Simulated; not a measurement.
## AlIr under pressure

The calculation used DFT PBE, scalar-relativistic, plane waves, PAW. Plane waves to 420 eV; Γ-centred k mesh 14×14×14; Fermi-Dirac smearing of 0.15 eV. No spin polarisation. Phonons by linear response, acoustic sum rule imposed.

Relaxed structure:
```
Al Ir
1.0
     3.01673    0.00000    0.00000
     0.00000    3.01673    0.00000
     0.00000    0.00000    3.01673
Al Ir
1 1
Cartesian
  0.0000 0.0000 0.0000
  1.5084 1.5084 1.5084
```

In a metal, frequencies and elastic constants depend on the k mesh and the smearing, soft modes and shear constants most. Spin–orbit coupling is left out, which matters for heavy elements.

The cell is relaxed again at 5 and 15 GPa. How do volume, gap and optical modes at Γ (cm⁻¹, counted from the lowest optical one; a degenerate one stands once) change?

## Answers

```tsv
	0 GPa	5 GPa	15 GPa
V/V0	1.000	0.979	0.944
gap (eV)	0.00	0.00	0.00
mode 1	278	292	317
```

Time and hardware: 3 timed runs behind this (PBE phonon) needed 15 to 18 s of wall time each, on one thread (processor not recorded). The program was a development build.
